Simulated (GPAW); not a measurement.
# Li3Pd2 in GPAW: single point with TPSS

Aim: the single point of Li3Pd2 with TPSS.

All numbers are computed with GPAW 26.7.0; they aren't measurements. Logs are shortened: lines on timing, memory, paths and dates and some standing lists are left out, and cuts for length are marked. The log counts tension as positive stress, the text compression.

## (1) The cell of the first run

The cell holds a slab with vacuum, 5 atoms: a = 2.767 Å, b = 2.767 Å, c = 23.298 Å, α = 90.00°, β = 90.00°, γ = 120.00°.

## (2) Single point, TPSS (the (0 0 1) slab of LiPd, cut from the database cell, not relaxed)

run.py reads:

```python
import numpy as np
from ase.dft.bandgap import bandgap
from ase.io import read, write
from gpaw import GPAW, PW

atoms = read('Li3Pd2.xyz')
atoms.pbc = (True, True, False)

calc = GPAW(mode=PW(600),
            xc='MGGA_X_TPSS+MGGA_C_TPSS',
            kpts={'size': (11, 11, 1), 'gamma': True},
            occupations={'name': 'fermi-dirac', 'width': 0.05},
            setups={'Pd': '10'},
            nbands=-17,
            convergence={'density': 1e-05, 'energy': 1e-05},
            eigensolver='davidson',
            maxiter=150,
            poissonsolver={'dipolelayer': 'xy'},
            txt='gpaw.txt')
atoms.calc = calc
energy = atoms.get_potential_energy()
forces = atoms.get_forces()
calc.write('gs.gpw')
write('result.traj', atoms)
print(f'Energy: {energy:.6f} eV')
print('Forces (eV/A):')
print(forces.round(4))
print('Fermi level:', round(calc.get_fermi_level(), 4), 'eV')
print(f'Gap: {bandgap(calc)[0]:.4f} eV, direct: {bandgap(calc, direct=True)[0]:.4f} eV')

v = calc.get_electrostatic_potential().mean(axis=(0, 1))
z = np.arange(len(v)) * atoms.cell[2, 2] / len(v)
ef = calc.get_fermi_level()
np.savetxt('planar.dat', np.c_[z, v], fmt='%.4f')
below, above = np.interp([1.5, atoms.cell[2, 2] - 1.5], z, v) - ef
print(f'Work functions: bottom {below:.4f} eV, top {above:.4f} eV')
print('Dipole moment:', *calc.get_dipole_moment().round(5), 'e A')
```

Li3Pd2.xyz reads:

```xyz
5
Lattice="2.7669990074 -0.0000000000 0.0000000000 -1.3834995037 2.3962914327 0.0000000000 0.0000000000 0.0000000000 23.2980000000" Properties=species:S:1:pos:R:3 pbc="T T T"
Li     1.3834995037      0.7987638110      7.5000000000
Pd     0.0000000000      0.0000000000      9.5745000000
Li     1.3834995037      0.7987638110     11.6490000000
Pd     0.0000000000      0.0000000000     13.7235000000
Li     1.3834995037      0.7987638110     15.7980000000
```

Potentials or basis: GPAW PAW data sets (gpaw-data 1.2.1), other valence, pw.

The run is started by

```sh
$ OMP_NUM_THREADS=1 python run.py
```

gpaw.txt:

```text
__  _  _
 | _ |_)|_||  |
 |__||  | ||/\| - 26.7.0

Input parameters:
  mode=PW(ecut=600.0),
  convergence={'density': 1e-05, 'energy': 1e-05},
  eigensolver=Davidson(niter=2),
  kpts=MonkhorstPack(size=(11, 11, 1), gamma=True),
  maxiter=150,
  nbands=-17,
  occupations=Occupations(name='fermi-dirac', width=0.05),
  poissonsolver=PoissonSolver(dipolelayer='xy'),
  setups={'Pd': '10'},
  xc=XC(name='MGGA_X_TPSS+MGGA_C_TPSS')

Diagonalizing LCAO Hamiltonian
Converting LCAO to pw mode

           Li

       Pd

           Li

       Pd

           Li

Atoms  # Å, Bohr magnetons
|   | symbol |        x |        y |         z |    initial magnetic moments |
|---|--------|----------|----------|-----------|-----------------------------|
| 0 |     Li | 1.383500 | 0.798764 |  7.500000 | ( 0.0000,  0.0000,  0.0000) |
| 1 |     Pd | 0.000000 | 0.000000 |  9.574500 | ( 0.0000,  0.0000,  0.0000) |
| 2 |     Li | 1.383500 | 0.798764 | 11.649000 | ( 0.0000,  0.0000,  0.0000) |
| 3 |     Pd | 0.000000 | 0.000000 | 13.723500 | ( 0.0000,  0.0000,  0.0000) |
| 4 |     Li | 1.383500 | 0.798764 | 15.798000 | ( 0.0000,  0.0000,  0.0000) |

Unit cell  # Å
| periodic |         x |         y |         z |   lengths |     angles |
|----------|-----------|-----------|-----------|-----------|------------|
|      yes |  2.766999 | -0.000000 |  0.000000 |  2.766999 |  90.000000 |
|      yes | -1.383500 |  2.396291 |  0.000000 |  2.766999 |  90.000000 |
|       no |  0.000000 |  0.000000 | 23.298000 | 23.298000 | 120.000000 |

Number of symmetries: 12
Symmetry operations  # r_c * U_cc + t_c -> r_c
|    | kind |            matrix            |
|----|------|------------------------------|
|  0 |  σ   |  1, 1, 0,  0,-1, 0,  0, 0, 1 |
|  1 |  C2  |  1, 1, 0,  0,-1, 0,  0, 0,-1 |
|  2 |  E   |  1, 0, 0,  0, 1, 0,  0, 0, 1 |
|  3 |  σ   |  1, 0, 0,  0, 1, 0,  0, 0,-1 |
|  4 |  C3  |  0, 1, 0, -1,-1, 0,  0, 0, 1 |
|  5 |  S3  |  0, 1, 0, -1,-1, 0,  0, 0,-1 |
|  6 |  σ   |  0,-1, 0, -1, 0, 0,  0, 0, 1 |
|  7 |  C2  |  0,-1, 0, -1, 0, 0,  0, 0,-1 |
|  8 |  σ   | -1, 0, 0,  1, 1, 0,  0, 0, 1 |
|  9 |  C2  | -1, 0, 0,  1, 1, 0,  0, 0,-1 |
| 10 |  C3  | -1,-1, 0,  1, 0, 0,  0, 0, 1 |
| 11 |  S3  | -1,-1, 0,  1, 0, 0,  0, 0,-1 |

BZ-sampling:
  Number of BZ points: 121
  Number of IBZ points: 16

  Monkhorst-Pack size: [11, 11, 1]
  Monkhorst-Pack shift: [0, 0, 0]

K-points  # in reciprocal-cell coordinates
|     |                                coordinates |     weight |
|-----|--------------------------------------------|------------|
|   0 | (  0.00000000,   0.00000000,   0.00000000) | 0.00826446 |
|   1 | (  0.09090909,   0.00000000,   0.00000000) | 0.04958678 |
|   2 | (  0.18181818,  -0.09090909,   0.00000000) | 0.04958678 |
|   3 | (  0.18181818,   0.00000000,   0.00000000) | 0.04958678 |
|   4 | (  0.27272727,  -0.09090909,   0.00000000) | 0.09917355 |
|   5 | (  0.27272727,   0.00000000,   0.00000000) | 0.04958678 |
|   6 | (  0.36363636,  -0.18181818,   0.00000000) | 0.04958678 |
|   7 | (  0.36363636,  -0.09090909,   0.00000000) | 0.09917355 |
|   8 | (  0.36363636,   0.00000000,   0.00000000) | 0.04958678 |
|   9 | (  0.36363636,   0.36363636,   0.00000000) | 0.04958678 |
| ... |                                            |            |
|  15 | (  0.45454545,   0.45454545,   0.00000000) | 0.04958678 |

Plane wave coefficients: 5253
Cutoff: 600.0 eV

Spin-components: 1 (collinear spins)
Bands:           28
Projectors:      21
Spin-degeneracy: 2
Datatype:        complex128

Parallelization:
  kpt:    1
  domain: 1
  band:   1

Density:
  Valence electrons: 23.0
  Components: 1
  Grid points: [ 16  16 135]
  Charge: 0.0  # |e|

Potential:
  Grid points: [ 16  16 135]

species:
  Li:
    name:    Lithium
    Z:       3.0
    valence: 1
    core:    2
    charge:  0.0  # [|e|]
    compensation charges:
      type: gauss
      rc: 0.33  # [Å]
      lmax: 2
    cutoffs:
      filter: 1.91  # [Å]
      core: 2.55  # [Å]
    projectors
    | kind |    occ | energy [eV] | rcut [Å] |
    |------|--------|-------------|----------|
    |   2s |  1.000 |      -2.874 |    1.058 |
    |   2p |  0.000 |      -1.090 |    1.058 |
    |    s |        |      24.337 |    1.058 |

    Using partial waves for Li as LCAO basis

  Pd:
    name:    Palladium
    Z:       46.0
    valence: 10
    core:    36
    charge:  0.0  # [|e|]
    compensation charges:
      type: gauss
      rc: 0.37  # [Å]
      lmax: 2
    cutoffs:
      filter: 2.33  # [Å]
      core: 2.96  # [Å]
    projectors
    | kind |    occ | energy [eV] | rcut [Å] |
    |------|--------|-------------|----------|
    |   5s |  0.000 |      -3.315 |    1.217 |
    |   5p |  0.000 |      -0.314 |    1.323 |
    |   4d | 10.000 |      -4.047 |    1.164 |
    |    s |        |      23.896 |    1.217 |
    |    p |        |      26.897 |    1.323 |
    |    d |        |      23.165 |    1.164 |

    Using partial waves for Pd as LCAO basis

Reference energy: -275063.344906  # eV

eigensolver:
  Davidson
  Converge bands: occupied
  niter=2

density mixing:
  MSR1-Mixer
  Pratt-step length: 0.05
  Maximum mixing coefficient: 0.75
  Old densities: 10
  SVD Regularization: 0.005
  Good broyden scale: 1.0
  Trust region scale: 1.0
  Backstep threshold: 4.0
  History deletion threshold: 6.0
  Fourier metric: weight=20.0, sigma=0.015

occupation numbers:
  Fermi-Dirac:
    width: 0.0500  # eV

<gpaw.new.pw.poisson.DipoleLayerPWPoissonSolver object>
xc functional:
  name: MGGA_X_TPSS+MGGA_C_TPSS with 2 nearest neighbor stencil

convergence criteria:
- Maximum integral of absolute [dens]ity change: 1e-05 electrons / valence electron
- Maximum [total energy] change in last 3 cyles: 1e-05 eV / valence electron
- Maximum integral of absolute [eigenst]ate change: 4e-08 eV^2 / valence electron
maximum number of iterations: 150

SCF iterations
|iter     | |      energy | eigst |  dens |
|---------|-|-------------|-------|-------|
|iter:   1| |   29.012802 | +2.41 |       |
|iter:   2| |  -34.376562 | +0.77 | -0.59 |
|iter:   3| |  -35.029857 | +0.59 | -0.54 |
|iter:   4| |  -32.018052 | -0.17 | -0.72 |
|iter:   5| |  -29.403989 | -0.21 | -0.83 |
|iter:   6| |  -29.460868 | -0.40 | -1.43 |
|iter:   7| |  -29.530303 | +0.30 | -1.34 |
|iter:   8| |  -29.448092 | +0.75 | -1.44 |
|iter:   9| |  -29.429852 | -2.31 | -1.72 |
|iter:  10| |  -29.429375 | -3.08 | -2.11 |
|iter:  11| |  -29.426673 | -3.32 | -2.16 |
|iter:  12| |  -29.426223 | -3.66 | -2.49 |
|iter:  13| |  -29.426608 | -4.03 | -2.83 |
|iter:  14| |  -29.426677 | -4.35 | -3.42 |
|iter:  15| |  -29.426581c| -4.58 | -3.51 |
|iter:  16| |  -29.426624c| -4.80 | -4.18 |
|iter:  17| |  -29.426615c| -4.98 | -4.24 |
|iter:  18| |  -29.426622c| -5.20 | -4.84 |
|iter:  19| |  -29.426623c| -5.43 | -5.11c|
|iter:  20| |  -29.426625c| -5.63 | -5.37c|
|iter:  21| |  -29.426625c| -5.92 | -5.38c|
|iter:  22| |  -29.426625c| -6.12 | -5.71c|
|iter:  23| |  -29.426626c| -6.35 | -5.97c|
|iter:  24| |  -29.426625c| -6.58 | -5.90c|
|iter:  25| |  -29.426626c| -6.84 | -6.05c|
|iter:  26| |  -29.426626c| -7.04 | -6.16c|
|iter:  27| |  -29.426626c| -7.26 | -6.16c|
|iter:  28| |  -29.426626c| -7.47c| -6.37c|

Converged in 28 steps
Energy contributions relative to reference atoms: (reference = -275063.344906)

Energy contributions:
  Kinetic:         -29.695657
  Coulomb:          20.579887
  Zero:              0.736314
  External:          0.000000
  Xc:              -21.040495
  Entropy:          -0.013351
  Spinorbit:         0.000000
  ----------------------------
  Free energy:     -29.433301
  Extrapolated:    -29.426626

dipole moment: (-6.938215, -17.064870, 0.000311)  # |e|*Ang

Fermi level: 0.460
Eigenvalues  # (at kpt = [0.000, 0.000, 0.000])
| band index |      eig [eV] | occ [0-2] |
|------------|---------------|-----------|
|          0 |        -5.376 |     2.000 |
|        ... |               |           |
|          7 |        -2.101 |     2.000 |
|          8 |        -1.921 |     2.000 |
|          9 |        -0.870 |     2.000 |
|         10 |        -0.725 |     2.000 |
|         11 |        -0.725 |     2.000 |
|         12 |        -0.699 |     2.000 |
[... 8 lines left out ...]
|         21 |         9.910 |     0.000 |
|         22 |        10.003 |     0.000 |
|        ... |               |           |
|         27 |        17.291 |     0.000 |

No gap
No difference between direct/indirect transitions
vacuum-level: 4.160  # V
Workfunctions: 3.700, 3.700 eV (top, bottom)

Forces  # eV/Ang
|        x |       y |        z |
|----------|---------|----------|
|  0.00000 | 0.00000 |  0.17621 |  # Li   0
| -0.00000 | 0.00000 | -0.26937 |  # Pd   1
|  0.00000 | 0.00000 |  0.00000 |  # Li   2
| -0.00000 | 0.00000 |  0.26937 |  # Pd   3
| -0.00000 | 0.00000 | -0.17621 |  # Li   4

# Writing to gs.gpw (mode='')
```

Run time: 2.9 min. Hardware: 1 thread of Arm Neoverse V2, shared host; peak memory 0.32 GiB.

What came out:

```yaml
Free_energy: -29.4333 eV
Largest_force: 0.269 eV/Å
Band_gap_on_the_k_mesh: none (metal or under the smearing width)
Dipole_across_the_slab: 0.00 e·Å
Work_function_of_the_upper_face: 3.70 eV
Work_function_of_the_lower_face: 3.70 eV
```

Forces on the atoms (eV/Å):
```
Li   0.000  0.000  0.176
Pd   0.000  0.000 -0.269
Li   0.000  0.000  0.000
Pd   0.000  0.000  0.269
Li   0.000  0.000 -0.176
```

Caveat: the PAW data sets were made with another functional, which shifts forces and pressure a little.
